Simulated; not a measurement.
# TaS2: sliding across a plane

Aim: for TaS2, slide the crystal rigidly across a (0 0 -1) plane.

Program: an electronic-structure code. Level of theory: DFT PBE+D3(BJ), scalar-relativistic, plane waves, PAW. These are calculated values, not measurements.

3 further runs of the same task are left out: 3 set aside as unsound or not needed.

## Step 1: The structure to begin with

Symmetry: R3m, No. 160, trigonal system. Conventional cell: a = 3.300 Å, b = 3.300 Å, c = 17.880 Å, α = 90.00°, β = 90.00°, γ = 120.00°. Ta (site symmetry 3m) is surrounded by 6 S at 2.47 Å. Around S (site symmetry 3m) lie 3 Ta at 2.47 Å.

Coordinates:

```
CELL_PARAMETERS angstrom
-1.65012 -2.85810 0.00000
1.65012 -2.85810 0.00000
0.00000 0.00000 17.88015
ATOMIC_POSITIONS crystal
Ta 0.00000 0.00000 0.83333
Ta 0.33333 0.33333 0.16666
Ta 0.66667 0.66667 0.50000
S 0.00000 0.00000 0.41219
S 0.33333 0.33333 0.74552
S 0.66667 0.66667 0.07885
S 0.00000 0.00000 0.58748
S 0.33333 0.33333 0.92082
S 0.66667 0.66667 0.25415
```

It goes back to an entry of the Materials Project, which need not be the stable form.

It is built from the cell relaxed beforehand with the same method (18.74 Å³/atom).

## Step 2: Zero of energy

The cell is repeated 3 times, 9 atoms in all. The reference gives a free energy of -35222.2579 eV, pressure 0.01 GPa, largest force 0.003 eV/Å and gap on the mesh none (metal). It was computed beforehand with the settings of the runs below.

## Step 3: Setting up sliding across a plane

The cut lies on the cell's a–b face, a (0 0 -1) plane of area 9.43 Å², between layers 1.56 Å apart (Ta below, S above); the cell is 17.9 Å thick. The cut runs through bonds; the cell's widest gap between layers lies elsewhere, and sliding there would cost far less. Vector c is tilted by f times 1·a + 0·b (length 3.300 Å) with the atoms' Cartesian places fixed: one unrelaxed fault per cell.

## Step 4: f = 0.200

File input.yaml:

```yaml
crystal:
  lattice:
    - [-1.6501241132, -2.8580988029, 0.0]
    - [1.6501241132, -2.8580988029, 0.0]
    - [-0.3300248226, -0.5716197606, 17.8801529979]
  atoms:
    - { symbol: Ta, position: [0.8754139366, 1.0, 0.6229303171] }
    - { symbol: Ta, position: [0.1420806032, 0.3333333333, 0.9562636504] }
    - { symbol: Ta, position: [0.6087472699, 0.6666666667, 0.2895969838] }
    - { symbol: S, position: [0.9596424031, 1.0, 0.2017879847] }
    - { symbol: S, position: [0.2263090697, 0.3333333333, 0.535121318] }
    - { symbol: S, position: [0.4929757364, 0.6666666667, 0.8684546513] }
    - { symbol: S, position: [0.9245836604, 1.0, 0.3770816982] }
    - { symbol: S, position: [0.191250327, 0.3333333333, 0.7104150316] }
    - { symbol: S, position: [0.6579169937, 0.6666666667, 0.0437483649] }
basis:
  ecutwfc: 420
kpoints:
  mp_grid: { grid: [16, 16, 3] }
hamiltonian:
  xc: pbe
  dispersion: d3bj
scf:
  occupations: { method: gaussian, width: 0.15 }
output:
  forces: true
  stress: true
  eigenvalues: true
```

Command:

```sh
> dft run input.yaml --threads 2 --pin off --max-ram 5120MiB --backend cpu --events-out ev --progress --plain --runs-dir out
```

The log of the run (excerpt; [...] marks lines left out):

```text
Warning: RAYON_NUM_THREADS=2 ignored (pool sized by the plan → 2); use --threads N
[...]
Pseudopotentials: kind: paw
Pseudopotential: Ta, paw, valence charge 13, recommended cutoff 420 eV (normal), Ta.paw
Pseudopotential: S, paw, valence charge 6, recommended cutoff 420 eV (normal), S.paw
Functional definition: PBE
[...]
Crystal: 9 atoms, lattice volume = 168.653 Å³
Basis set: ecut = 420 eV, 3361 PW (Γ), exchange–correlation on 48×48×240 points (8 copies of the dense FFT grid, shifted against one another)
Bands: 47, of which v1, the nominal top of the filled ones, is band 38 counted from 1 (37 counted from 0)
Symmetry: 1 space group operations
Space group: P1 (ITA 1), of the structure as read, at distance tolerance 5.5e-5 Å
k-points: 386 of 768 (time reversal used)
[...]
SCF iter   1: F=—  HF=-35220.861660 eV  |F-HF|=—  |Δ(HF+E_count)|=         —  Δρ=6.80e-3  dr2=1.51e0  ethr=1.77e-3  ⟨swp⟩=5.4  Hψ=73816  notcnv=0
[...]
SCF iter   9: F=-35220.841777 eV  HF=-35220.841777 eV  |F-HF|=1.05e-8  |Δ(HF+E_count)|=   3.29e-8  Δρ=1.53e-6  dr2=1.89e-8  ethr=1.33e-10  ⟨swp⟩=10.0  Hψ=72748  notcnv=0
[...]
SCF converged after 9 iterations
Free energy (F): -35220.841777 eV
[...]
E sigma→0 (E₀):  -35220.802987 eV
Entropy (-TS):   -0.077580 eV (-8.620 meV/atom)
Fermi energy:    10.342459 eV
[...]
--- Forces (eV/Å), atoms counted from 1 ---
  atom   1  Ta     0.00450008    -0.00361205    -0.06146378
  atom   2  Ta    -3.65578755    -2.49023252    -3.97023951
  atom   3  Ta     0.00805259    -0.00430230     0.09622036
  atom   4  S      0.01881807     0.01085959    -0.05578919
  atom   5  S      0.00107117     0.00056556     0.05164138
  atom   6  S     -0.56120481     0.28713072    -0.22099407
  atom   7  S      0.00070328     0.00319735    -0.07933649
  atom   8  S     -0.00646753     0.00756404     0.01138532
[...]
--- Stress (GPa, compression-positive) ---
        4.669886       0.470162       7.189648
        0.470162       0.416904       2.845744
        7.189648       2.845744       6.153583
  P = ⅓ Tr σ = 3.7468 GPa (37.468 kbar)
--- Band table (eV; the first three rows and the last of 386) ---
[...]
```

Run time: 94 s. Hardware: 2 threads of Arm Neoverse V2, shared host; peak memory 2 GiB.

## Step 5: At f = 0.400

File input.yaml:

```yaml
crystal:
  lattice:
    - [-1.6501241132, -2.8580988029, 0.0]
    - [1.6501241132, -2.8580988029, 0.0]
    - [-0.6600496453, -1.1432395212, 17.8801529979]
  atoms:
    - { symbol: Ta, position: [0.7508278732, 1.0, 0.6229303171] }
    - { symbol: Ta, position: [-0.0491721268, 0.3333333333, 0.9562636504] }
    - { symbol: Ta, position: [0.5508278732, 0.6666666667, 0.2895969838] }
    - { symbol: S, position: [0.9192848061, 1.0, 0.2017879847] }
    - { symbol: S, position: [0.1192848061, 0.3333333333, 0.535121318] }
    - { symbol: S, position: [0.3192848061, 0.6666666667, 0.8684546513] }
    - { symbol: S, position: [0.8491673207, 1.0, 0.3770816982] }
    - { symbol: S, position: [0.0491673207, 0.3333333333, 0.7104150316] }
    - { symbol: S, position: [0.6491673207, 0.6666666667, 0.0437483649] }
basis:
  ecutwfc: 420
kpoints:
  mp_grid: { grid: [16, 16, 3] }
hamiltonian:
  xc: pbe
  dispersion: d3bj
scf:
  occupations: { method: gaussian, width: 0.15 }
output:
  forces: true
  stress: true
  eigenvalues: true
```

Command:

```sh
> dft run input.yaml --threads 2 --pin off --max-ram 5120MiB --backend cpu --events-out ev --progress --plain --runs-dir out
```

The log of the run (excerpt; [...] marks lines left out):

```text
Warning: RAYON_NUM_THREADS=2 ignored (pool sized by the plan → 2); use --threads N
[...]
[... 4 set-up lines as earlier in the session ...]
[...]
Crystal: 9 atoms, lattice volume = 168.653 Å³
Basis set: ecut = 420 eV, 3365 PW (Γ), exchange–correlation on 48×48×240 points (8 copies of the dense FFT grid, shifted against one another)
Bands: 47, of which v1, the nominal top of the filled ones, is band 38 counted from 1 (37 counted from 0)
[... 2 set-up lines as earlier in the session ...]
k-points: 386 of 768 (time reversal used)
[...]
SCF converged after 9 iterations
Free energy (F): -35218.299156 eV
[...]
E sigma→0 (E₀):  -35218.268185 eV
Entropy (-TS):   -0.061942 eV (-6.882 meV/atom)
Fermi energy:    10.474899 eV
[...]
--- Forces (eV/Å), atoms counted from 1 ---
  atom   1  Ta     0.00683579    -0.00547851    -0.14324836
  atom   2  Ta    -8.92997611     2.13124460   -15.12122744
  atom   3  Ta     0.01355598     0.00516944     0.11528215
  atom   4  S      0.03573682     0.00946737    -0.05970006
  atom   5  S     -0.00148731     0.00177599     0.10567920
  atom   6  S     -0.65356016     0.30037906     0.29040176
  atom   7  S     -0.00365177     0.00537296    -0.09470147
  atom   8  S      0.00646742     0.00087890     0.04615557
[...]
--- Stress (GPa, compression-positive) ---
        9.554305      -2.671958      15.276851
       -2.671958       1.211358      -3.969358
       15.276851      -3.969358      21.131375
  P = ⅓ Tr σ = 10.6323 GPa (106.323 kbar)
--- Band table (eV; the first three rows and the last of 386) ---
[...]
```

It took 94 s on 2 threads of Arm Neoverse V2, shared host; peak memory 2 GiB.

## Step 6: At f = 0.100

File input.yaml:

```yaml
crystal:
  lattice:
    - [-1.6501241132, -2.8580988029, 0.0]
    - [1.6501241132, -2.8580988029, 0.0]
    - [-0.1650124113, -0.2858098803, 17.8801529979]
  atoms:
    - { symbol: Ta, position: [0.9377069683, 1.0, 0.6229303171] }
    - { symbol: Ta, position: [0.2377069683, 0.3333333333, 0.9562636504] }
    - { symbol: Ta, position: [0.6377069683, 0.6666666667, 0.2895969838] }
    - { symbol: S, position: [0.9798212015, 1.0, 0.2017879847] }
    - { symbol: S, position: [0.2798212015, 0.3333333333, 0.535121318] }
    - { symbol: S, position: [0.5798212015, 0.6666666667, 0.8684546513] }
    - { symbol: S, position: [0.9622918302, 1.0, 0.3770816982] }
    - { symbol: S, position: [0.2622918302, 0.3333333333, 0.7104150316] }
    - { symbol: S, position: [0.6622918302, 0.6666666667, 0.0437483649] }
basis:
  ecutwfc: 420
kpoints:
  mp_grid: { grid: [16, 16, 3] }
hamiltonian:
  xc: pbe
  dispersion: d3bj
scf:
  occupations: { method: gaussian, width: 0.15 }
output:
  forces: true
  stress: true
  eigenvalues: true
```

Command:

```sh
> dft run input.yaml --threads 2 --pin off --max-ram 5120MiB --backend cpu --events-out ev --progress --plain --runs-dir out
```

The log of the run (excerpt; [...] marks lines left out):

```text
Warning: RAYON_NUM_THREADS=2 ignored (pool sized by the plan → 2); use --threads N
[...]
[... 4 set-up lines as earlier in the session ...]
[...]
Crystal: 9 atoms, lattice volume = 168.653 Å³
Basis set: ecut = 420 eV, 3345 PW (Γ), exchange–correlation on 48×48×240 points (8 copies of the dense FFT grid, shifted against one another)
Bands: 47, of which v1, the nominal top of the filled ones, is band 38 counted from 1 (37 counted from 0)
[... 2 set-up lines as earlier in the session ...]
k-points: 386 of 768 (time reversal used)
[...]
SCF converged after 8 iterations
Free energy (F): -35221.896687 eV
[...]
E sigma→0 (E₀):  -35221.856803 eV
Entropy (-TS):   -0.079768 eV (-8.863 meV/atom)
Fermi energy:    10.195858 eV
[...]
--- Forces (eV/Å), atoms counted from 1 ---
  atom   1  Ta    -0.00069215    -0.00167000    -0.02136797
  atom   2  Ta    -1.54024193    -1.78537219    -0.80368051
  atom   3  Ta     0.00247379    -0.00212349     0.04145804
  atom   4  S      0.00684765    -0.00139967    -0.01653191
  atom   5  S      0.00050901     0.00027200     0.01970729
  atom   6  S     -0.09956154     0.18756704    -0.11635140
  atom   7  S      0.00125888     0.00161812    -0.03436053
  atom   8  S     -0.00031311     0.00202026    -0.00265974
[...]
--- Stress (GPa, compression-positive) ---
        1.676380       0.371420       2.623754
        0.371420      -0.188271       2.087215
        2.623753       2.087215       1.425946
  P = ⅓ Tr σ = 0.9714 GPa (9.714 kbar)
--- Band table (eV; the first three rows and the last of 386) ---
[...]
```

Run time: 86 s. Hardware: 2 threads of Arm Neoverse V2, shared host; peak memory 2 GiB.

## Step 7: All points together

The scan, with free energies counted from the undisturbed cell:

```tsv
f	γ (mJ/m²)	shear traction (GPa)
0.000	0	0.0
0.100	614	37.4
0.200	2405	68.2
0.400	6724	45.6
```

Not run, since symmetry makes them alike: 0.600 repeats 0.400, 0.800 repeats 0.200. Energy, pressure and gap are the same there.

## Step 8: Results

| quantity | value |
| --- | --- |
| highest fault energy sampled | 6724 mJ/m² at f = 0.400 |
| largest shear traction sampled | 68.2 GPa |

What this shows: The highest point computed is 6724 mJ/m², at f = 0.400; the true top can lie between points. Nothing is relaxed, so these energies are upper bounds; letting the layers move apart would lower them. Spin-orbit coupling is left out for Ta. Spin polarisation is off in the runs that give these values; a magnetic solution could lie lower. Where forces pass 15 eV/Å atoms stand far too close, the PAW spheres overlap strongly and those numbers are rough.
